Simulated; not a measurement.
# A series in displacement on BP

All results are calculated. All atoms of one element of a crystal moved along a line, all else fixed, by plane-wave density functional theory with PAW datasets, free energies less that of the undisturbed cell, pressure positive in compression; scalar-relativistic.

The cell before atoms are moved (space group P6_3mc, No. 186):
```
BP
1.0
      3.1883     0.0000     0.0000
     -1.5942     2.7612     0.0000
      0.0000     0.0000     5.2901
B P
2 2
Direct
  0.66670 0.33330 0.50040
  0.33330 0.66670 0.00040
  0.66670 0.33330 0.87460
  0.33330 0.66670 0.37460
```

Settings of every row: functional LDA; dispersion none; spin none; wave cutoff 420 eV; k mesh 12x12x6; occupations gaussian; smearing width 0.05 eV; k shift 0x0x0; start as given; moved element B; direction 0, 0, 1 Cartesian unit vector.

Limits: gap closes along the scan on a mesh chosen for the insulator; reference crystal is not relaxed; the cell comes from a prototype or a list of computed structures and needn't be the stable phase.

```
row  displacement (Å)  force along direction (eV/Å summed over the moved atoms)  pressure (GPa)  energy change (eV a cell)
  1              -0.1                                                    3.0266          -3.606                     0.1605
  2            -0.075                                                    2.3756              -4                     0.0928
  3             -0.05                                                    1.6528          -4.324                     0.0423
  4            -0.025                                                    0.8578          -4.566                     0.0107
  5                 0                                                   -0.0104          -4.715                          0
  6             0.025                                                    -0.953           -4.76                     0.0119
  7              0.05                                                   -1.9712          -4.689                     0.0483
  8             0.075                                                   -3.0662          -4.488                     0.1111
  9            0.0875                                                         ?               ?                          ?
 10               0.1                                                   -4.1994          -4.202                     0.2019
```

Question: what force along direction and pressure should row 9 give?

Worked fit of force along direction. Take t = displacement, in Å. The shown rows have t = -0.1, -0.075, -0.05, -0.025, 0, 0.025, 0.05, 0.075, 0.1. Least squares give force along direction = −0.0139 − 36.1921 × t − 57.661 × t² eV/Å summed over the moved atoms; a straight line predicts inner rows, each left out in turn, worse (root mean square 0.19 against 0.0077 eV/Å summed over the moved atoms). The rows lie off it by -0.0021, -0.0006, 0.0012, 0.0029, 0.0035, 0.0017, -0.0035, -0.0135, 0.0103 (root mean square 0.0061 eV/Å summed over the moved atoms). The withheld row has t = 0.0875, so the fit gives −0.0139 − 36.1921 × (0.0875) − 57.661 × (0.0875)² = -3.6222 eV/Å summed over the moved atoms.

The calculation gave -3.6308 eV/Å summed over the moved atoms. The fit lies 0.0086 eV/Å summed over the moved atoms (0.12 % of the column's range) above it; its largest miss of a shown row is 0.0135 eV/Å summed over the moved atoms.

Worked fit of pressure. Take t = displacement, in Å. The shown rows have t = -0.1, -0.075, -0.05, -0.025, 0, 0.025, 0.05, 0.075, 0.1. Least squares give pressure = −4.7106 − 3.181 × t + 81.22 × t² GPa; a straight line predicts inner rows, each left out in turn, worse (root mean square 0.26 against 0.022 GPa). The rows lie off it by -0.026, 0.015, 0.025, 0.014, -0.004, -0.021, -0.022, 0.004, 0.015 (root mean square 0.018 GPa). The withheld row has t = 0.0875, so the fit gives −4.7106 − 3.181 × (0.0875) + 81.22 × (0.0875)² = -4.367 GPa.

The calculation gave -4.354 GPa. The fit lies 0.013 GPa (1.1 % of the column's range) below it; its largest miss of a shown row is 0.026 GPa.

The other values of row 9: energy change 0.153 eV a cell.
